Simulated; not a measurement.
Ti$_{2}$Pd: what symmetry allows forces and stress to be

```xyz
3
Lattice="-1.4170 1.4618 4.8926 1.4170 -1.4618 4.8926 1.6024 1.6472 -4.8926" Properties=species:S:1:pos:R:3 pbc="T T T"
Ti    0.0329    0.0800    3.4384
Ti    0.0329    0.0800    6.3469
Pd   -0.0659   -0.1599    0.0000
```

Level of theory: DFT PBE, scalar-relativistic, plane waves, PAW.

Cutoff 420 eV; k points 16×16×16 on the computed 3-atom cell (Γ-centred); Gaussian smearing, width 0.10 eV; no spin polarisation.

This distorted cell has space group Cm, with 2 operations.

Without a calculation: in which directions can each atom feel a force?

A force must be left unchanged by every operation that keeps its atom in place, so it lies in the space that those operations leave fixed. Atoms that the group maps onto each other feel forces of one size.
```json
{"atom": "Ti1", "site symmetry": "1", "operations at the site": "1", "equivalent to atom": "1", "allowed force (Cartesian)": "any direction"}
{"atom": "Ti2", "site symmetry": "1", "operations at the site": "1", "equivalent to atom": "1", "allowed force (Cartesian)": "any direction"}
{"atom": "Pd3", "site symmetry": "m", "operations at the site": "2", "equivalent to atom": "3", "allowed force (Cartesian)": "in the plane normal to (0.00, 0.00, 1.00)"}
```

That leaves 5 independent force components of 9, tied by 2 conditions that the forces sum to zero, so 3 remain. A relaxation in this cell that keeps the symmetry moves the atoms in these directions alone.

And the stress tensor?

It must be invariant under the point group, which leaves 4 independent components: yz, xz vanish.

Do the computed values obey this?

Yes. Forces (eV/Å):
```
Ti1 -0.060 -0.762 -2.929
Ti2 -0.060 -0.762  2.929
Pd3  0.120  1.524  0.000
```

Stress (GPa, compression positive, xx yy zz yz xz xy): 21.15 16.65 17.31 0.00 0.00 -8.27. The program imposes the same operations on density, forces and stress, so this confirms the analysis and is no independent test of the calculation.

Time and hardware: the PBE single point behind this (3 atoms in its input) needed 98 s (wall time) on one thread (processor not recorded). The program was a development build.
